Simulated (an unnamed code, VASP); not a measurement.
This is a calculation of CuCl2 for VASP 6.6.1.

File INCAR:

```
ALGO     = Normal         # electronic algorithm
EDIFF    = 1E-7           # SCF threshold, eV
ENCUT    = 520            # plane-wave cutoff, eV
GGA      = PS             # functional
ISIF     = 2              # what is computed and relaxed
ISMEAR   = -1             # smearing method
LASPH    = True           # aspherical terms in the spheres
LCHARG   = False          # write CHGCAR
LREAL    = False          # projectors in reciprocal space
LWAVE    = False          # write WAVECAR
NBANDS   = 20             # bands
NELM     = 60             # most SCF steps
PREC     = Accurate       # precision mode
SIGMA    = 0.05           # smearing width, eV
```

The input KPOINTS:

```
k-points
0
Gamma
  6 6 6
```

The input POSCAR:

```
CuCl2
1.0
    4.5206480000      0.0000000000      0.0000000000
    0.0000000000      4.5206480000      0.0000000000
    0.0000000000      0.0000000000      4.3177120000
Cu Cl
1 2
Direct
   -0.0088300000      0.0002340000      0.0105820000
    0.0086820000      0.5000540000      0.0000230000
    0.5074080000      0.0076100000      0.0008160000
```

Potentials or basis: VASP PAW PBE potentials, release 64 (Cu, Cl).

The run is started by

```sh
$ cat potpaw_PBE.64/Cu/POTCAR potpaw_PBE.64/Cl/POTCAR > POTCAR
$ mpirun -np 1 vasp_std > vasp.out
```

Q: Set up the same calculation for the unnamed code. Potentials there: unnamed-code PAW.

A: As run (the cutoff follows the program's own potentials):

File input.yaml:

```yaml
crystal:
  lattice:
    - [4.520648, 0.0, 0.0]
    - [0.0, 4.520648, 0.0]
    - [0.0, 0.0, 4.317712]
  atoms:
    - { symbol: Cu, position: [-0.00883, 0.000234, 0.010582] }
    - { symbol: Cl, position: [0.008682, 0.500054, 2.3e-05] }
    - { symbol: Cl, position: [0.507408, 0.00761, 0.000816] }
hamiltonian:
  xc: pbesol
  pseudopotentials: { kind: paw }
kpoints:
  mp_grid: { grid: [6, 6, 6] }
scf:
  occupations: { method: fermi_dirac, width: 0.05 }
output:
  forces: true
  stress: true
  eigenvalues: true
```

Potentials or basis: unnamed-code PAW.

Command:

```sh
$ dft run input.yaml --threads 1 --pin off --max-ram 3584MiB --backend cpu --events-out ev --progress --plain --runs-dir out
```

Both were run:

|  | VASP | unnamed code | unnamed code less VASP |
| --- | --- | --- | --- |
| gap on the k mesh at the Fermi level (eV) | none | none | - |
| pressure (GPa) | -1.4 | -1.5 | -0.06 |
| largest component of the traceless stress (GPa) | 1.45 | 1.53 | +0.086 |
| rms of the force components (eV/Å) | 0.236 | 0.235 | -0.0010 |

Atom by atom the forces differ by 0.001 eV/Å (rms over components). A gap of «none» marks a metal or a gap that the smearing closes. The two sets of potentials don't hold the same shells in valence.

Caveats: an odd number of electrons without spin polarisation forces a metal; a magnetic or distorted state may lie lower; the run has no spin polarisation; semilocal functionals often make such compounds metallic where correlation or magnetic order opens a gap, which also shifts bond lengths; the PAW data sets were made with another functional, which shifts forces and pressure a little (VASP); the PAW data sets come from PBE, with cores solved anew for the run's functional, which leaves a small shift of forces and pressure (unnamed code).

How long it took:

|  | VASP | unnamed code |
| --- | --- | --- |
| wall time | not given | 11 s |
| run on | 1 core | 1 thread |
| processor | Intel Xeon 6975P-C (Granite Rapids) | Intel Xeon at 2.3 GHz |
| launch command | `mpirun -np 1 vasp_std > vasp.out` | `dft run input.yaml --threads 1 --pin off --max-ram 3584MiB --backend cpu --events-out ev --progress --plain --runs-dir out` |

Each time is that of a single run on a host shared with other jobs, which can slow it. A time includes anything else that the run computed. The unnamed code was a development build.
